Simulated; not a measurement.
# Li3Sb (Fm-3m): phonons

Computed with PBEsol, all-electron LAPW, scalar-relativistic; not a measurement.

Cell and atoms were relaxed beforehand by PAW with this functional.

Launched as:

```sh
dft run input.yaml --threads 1 --pin off --max-ram 3072MiB --backend cpu --events-out ev --progress --plain --runs-dir out
```

Input:

```yaml
crystal:
  lattice:
    - [0.0, 3.24433512188, 3.24433512188]
    - [3.24433512188, 0.0, 3.24433512188]
    - [3.24433512188, 3.24433512188, 0.0]
  atoms:
    - { symbol: Li, position: [0.25, 0.25, 0.25] }
    - { symbol: Li, position: [0.75, 0.75, 0.75] }
    - { symbol: Li, position: [0.5, 0.5, 0.5] }
    - { symbol: Sb, position: [0.0, 0.0, 0.0] }
kpoints:
  mp_grid: { grid: [6, 6, 6] }
scf:
  occupations: { method: fixed }
hamiltonian:
  xc: pbesol
  pseudopotentials: { kind: all_electron, lapw: { basis_error: 0.001 } }
phonons:
  supercell: [1, 1, 1]
```

Output:

```
Warning: RAYON_NUM_THREADS=1 ignored (pool sized by the plan → 1); use --threads N
LAPW: plane waves up to 6.678 Å⁻¹, error target 1.0e-3 eV per atom; small_component_spin mean_spin; Li in spheres of 1.098 Å, 3 of its electrons in bands, Dirac shells []; Sb in spheres of 1.627 Å, 23 of its electrons in bands, ...
Engine: dft, aarch64-unknown-linux-gnu
Pseudopotentials: kind: all_electron
Pseudopotential: Li, LAPW, valence charge 3, lapw/all_electron/scalar/gaussian/Li, Koelling and Harmon's equation, gaussian nucleus
Pseudopotential: Sb, LAPW, valence charge 23, lapw/all_electron/scalar/gaussian/Sb, Koelling and Harmon's equation, gaussian nucleus
Functional definition: PBEsol
  exchange = pbesol_x
  correlation = pbesol_c
davidson cushion auto → on  (no smearing: the cushion is to keep the highest requested band from converging to the state above it; pin scf.eigensolver.cushion to override)
Crystal: 4 atoms, lattice volume = 68.298 Å³
Basis set: ecut = 169.92952565106916 eV, 331 PW (Γ), exchange–correlation at level 2
Bands: 20, of which v1, the nominal top of the filled ones, is band 16 counted from 1 (15 counted from 0)
Symmetry: 48 space group operations
k-points: 16 of 216
Non-local potential: Li, projectors of the file, none
Non-local potential: Sb, projectors of the file, none
Initial density: superposition of atomic densities (chi_scale 0.1, normalization cell, long waves kept (reshape's long-wave potential 0.00 eV rms))
Initial wavefunctions: plane waves of lowest kinetic energy (no species holds an atomic orbital)
Functional: x = pbesol(κ = 0.804, μ = 0.12345679012345678), c = pbesol(β = 0.046)
iter 1 solved again at ethr=5.76e-4 eV; its pass at ethr=1.00e-1 eV (dr2=1.84e-1 eV) is discarded
SCF iter   1: F=—  HF=-176903.502370 eV  |F-HF|=—  |Δ(HF+E_count)|=         —  Δρ=1.04e-2  dr2=1.84e-1  ethr=5.76e-4  ⟨swp⟩=2.3  Hψ=2142  notcnv=0
[... 34 lines left out ...]
iter 1 solved again at ethr=1.49e-7 eV; its pass at ethr=1.00e-1 eV (dr2=4.77e-5 eV) is discarded
SCF iter   1: F=—  HF=-176903.427544 eV  |F-HF|=—  |Δ(HF+E_count)|=         —  Δρ=1.64e-4  dr2=4.36e-5  ethr=1.49e-7  ⟨swp⟩=5.7  Hψ=8145  notcnv=0
preconditioner: auto → none  [insulator: Δε(μ)=0.714 eV  Ē_g=7.557 eV  n_scr=14 (ndim 8)  ℏωp=12.7 eV  f_vac=0.000  ε∞_Penn≈3.8]
iter 2 solved again at ethr=9.29e-9 eV; its pass at ethr=1.36e-7 eV (dr2=2.97e-6 eV) is discarded
SCF iter   2: F=—  HF=-176903.427526 eV  |F-HF|=—  |Δ(HF+E_count)|=   1.81e-5  Δρ=4.59e-5  dr2=2.97e-6  ethr=9.29e-9  ⟨swp⟩=2.1  Hψ=4996  notcnv=0
SCF iter   3: F=—  HF=-176903.427525 eV  |F-HF|=—  |Δ(HF+E_count)|=   8.84e-7  Δρ=1.07e-5  dr2=1.28e-7  ethr=9.28e-9  ⟨swp⟩=3.0  Hψ=3058  notcnv=0
SCF iter   4: F=—  HF=-176903.427525 eV  |F-HF|=—  |Δ(HF+E_count)|=   1.87e-8  Δρ=3.49e-6  dr2=5.77e-9  ethr=4.00e-10  ⟨swp⟩=3.0  Hψ=2899  notcnv=0
SCF iter   5: F=-176903.427525 eV  HF=-176903.427525 eV  |F-HF|=1.75e-10  |Δ(HF+E_count)|=   8.70e-9  Δρ=3.75e-7  dr2=6.30e-11  ethr=1.80e-11  ⟨swp⟩=3.0  Hψ=3023  notcnv=0
SCF 4 converged in 5 iterations: F = -176903.427525 eV  dr2 = 6.30e-11
SCF converged after 7 iterations
Free energy (F): -176903.427658 eV
Harris-Foulkes:  -176903.427658 eV  (|F-HF|=4.37e-10)
Internal energy: -176903.427658 eV  (E = F + TS)
E sigma→0 (E₀):  -176903.427658 eV
Fermi energy:    6.789175 eV
--- Per-component energies (eV) ---
  E_band       = -1226.276030
  E_kinetic    = 186381.659752
  E_xc         = -4716.057617
  E_electrostatic = -358569.029792  (all electrons and nuclei)
  E_smearing   = -0.000000  (= −TS)
  E_closure    = 0.000000  (closes the sum)
  Σ components = -176903.427658   (vs F -176903.427658, Δ=0.00e0)
  Basis errors (estimates in eV, not in F): energy 3.7e-4 per atom: plane waves 3.4e-4 (1.8e-4 summed), levels above the bands 0.0e0, relativity 2.7e-9, radial functions 2.7e-5, core shells 7.4e-11; eigenvalues (radial functions ...
--- Forces (eV/Å), atoms counted from 1 ---
  atom   1  Li     0.00000000    -0.00000000    -0.00000000
  atom   2  Li     0.00000000    -0.00000000     0.00000000
  atom   3  Li     0.00000000    -0.00000000     0.00000000
  atom   4  Sb     0.00000000    -0.00000000    -0.00000000
  max |Σ_I F_I| component: 2.78e-17 eV/Å
--- Phonons: 3 displaced members + reference (amplitude 0.01 Å, Σ member SCF iterations 16) ---
  symmetry images taken by strict's conditions (phonons.symmetry_images: auto; settled by no image being taken that strict refuses)
  ASR residual: 2.283e-4 → 0.000e0 eV/Å²; symmetrization residual: 7.953e-5 eV/Å²
  largest component of a force at the reference: 1.4e-17 eV/Å
  ASR residual per site (eV/Å²): 1.79e-4 1.79e-4 2.24e-4 2.28e-4
  Γ frequencies (cm⁻¹): 0.00 0.00 0.00 176.48 176.48 176.48 338.80 338.80 338.80 342.63 342.63 342.63
  density of states and harmonic sums: on the 17×17×17 q-mesh, interpolated from the force constants of a 1×1×1 supercell (no non-analytic term)
  largest difference from the sums on the solved wave vectors: F 5.56e-1 eV, S 8.15e-4 and C_V 2.58e-4 eV/K
```

The calculation finished and met its thresholds.

Zone-centre phonons:

Harmonic phonons of a crystal by Kohn-Sham DFT at the given cell, standard atomic masses, acoustic sum rule imposed; negative wavenumbers are unstable modes; optical zone-centre levels upwards with Mulliken labels, activity, and the element with most of the kinetic energy.

| Quantity | Value |
| --- | --- |
| Point group | m-3m |

```tsv
number	phonon wavenumber (cm⁻¹)	label	infrared	raman	lead element
1	176.5	T1u	yes	no	Li
2	338.8	T2g	no	yes	Li
3	342.6	T1u	yes	no	Li
```

Known limits: zone-boundary modes aren't tested; no LO-TO term at the zone centre.

It took 51 s on 1 thread of Arm Neoverse N1, on a shared host, peak memory 0.3 GiB.
